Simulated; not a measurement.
Phonons of LaI (P6_3/mmc)

```
CELL_PARAMETERS angstrom
3.91454 0.00000 0.00000
-1.95727 3.39009 0.00000
0.00000 0.00000 9.43822
ATOMIC_POSITIONS crystal
La 0.00000 0.00000 0.00000
La 0.00000 0.00000 0.50000
I 0.33333 0.66667 0.25000
I 0.66667 0.33333 0.75000
```

Unless marked otherwise, the numbers come from PBEsol, all-electron LAPW, scalar-relativistic. k mesh 10×10×4, Fermi-Dirac smearing of 0.080 eV, basis error target 1 meV/atom. The cell was relaxed by PAW under this functional.

Atoms are displaced by 0.01 Å in the primitive cell, which gives the zone-centre modes alone. Negative values stand for unstable modes.

Is the structure dynamically stable at these wave vectors?

Yes, no mode is unstable there; wave vectors off this mesh aren't tested.

How do the optical zone-centre modes decompose, and which are active?

Point group 6/mmm: Γ_opt = E2g + E2u + B2u + B1g + E1u + A2u.

```tsv
label	cm⁻¹	activity	mostly
E2g	86.8	Raman	I (100 %)
E2u	86.8	silent	La (100 %)
B2u	108.6	silent	La (100 %)
B1g	113.9	silent	I (100 %)
E1u	114.2	IR	I (52 %)
A2u	144.1	IR	I (52 %)
```

In a metal the activity is that of symmetry alone; free carriers screen the infrared modes.

How well do frozen-core PAW files reproduce these all-electron values?

With a cutoff of 420 eV and displacements of 0.0025 Å, the r.m.s. difference over the modes is 0.1 cm⁻¹; the largest difference is 113.7 (PAW) against 113.9 cm⁻¹ (LAPW).

The cell is scaled evenly to 122.746 and 127.756 Å³ (from 125.251), with free atoms relaxed and the shape held, so these aren't the values under hydrostatic pressure. What are the mode Grüneisen parameters γ = −d ln ω/d ln V?

For the highest mode, 151.0 cm⁻¹ in the small cell and 137.3 in the large one give γ ≈ 2.38. From the change of the dynamical matrix on each mode:

```csv
point,cm⁻¹,γ
Gamma,86.8,1.84
Gamma,86.8,2.00
Gamma,108.6,2.15
Gamma,113.9,2.42
Gamma,114.2,1.87
Gamma,144.1,2.37
```

Known limits: responses of metals move with mesh and smearing; zone-boundary modes aren't tested; the frozen-core PAW files of the compared runs were fitted under PBE, their cores solved anew for this functional.

Of two of the runs behind this (PBEsol phonon), the shorter needed 1.8 min of wall time and the longer 9.1 min, on one thread of Intel Xeon Platinum 8488C (Sapphire Rapids). Launch command: `dft run input.yaml --threads 1 --pin off --max-ram 3072MiB --backend cpu --events-out ev --progress --plain --runs-dir out`. The hosts were shared with other jobs. The program was a development build.
